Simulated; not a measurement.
Spin–orbit coupling along a family in space group Fm-3m

All-electron LAPW with PBE. Each compound is solved scalar-relativistically and with spin–orbit coupling at one fixed cell (conventional cell and sites; prototypes and MP cells are computed structures that needn't be known phases). Gaps are the smallest over the k mesh and a high-symmetry path, and those under 0.4 eV may close elsewhere:

GeS: a = 5.44 Å, b = 5.44 Å, c = 5.44 Å; Ge 4a (0.000 0.000 0.000), S 4b (0.500 0.000 0.000); 14×14×14 mesh, smearing 0.05 eV, rocksalt type, relaxed by us
BaS: a = 6.39 Å, b = 6.39 Å, c = 6.39 Å; Ba 4a (0.000 0.000 0.000), S 4b (0.500 0.000 0.000); 8×8×8 mesh, smearing 0.02 eV, COD 9008600, reported
PbS: a = 5.93 Å, b = 5.93 Å, c = 5.93 Å; Pb 4a (0.000 0.000 0.000), S 4b (0.500 0.000 0.000); 8×8×8 mesh, smearing 0.01 eV, COD 9000001, reported

```tsv
compound	largest Z	P scalar (GPa)	P with spin–orbit coupling less P scalar (GPa)	gap scalar (eV)	gap with spin–orbit coupling (eV)
GeS	32	0.0	-0.01	0.11	0.13
BaS	56	0.8	-0.01	2.21	?
PbS	82	2.3	-0.52	0.35	?
```

Q: What belongs in the row "BaS", column "gap with spin–orbit coupling (eV)"?

A: 2.16.

Q: What belongs in the row "PbS", column "gap with spin–orbit coupling (eV)"?

A: 0.09.

Run times: 6 timed runs behind this (inputs of 2 atoms) took 6.3 s to 2.8 min of wall time each (median 34 s), on one thread (processor not recorded). The program was a development build.
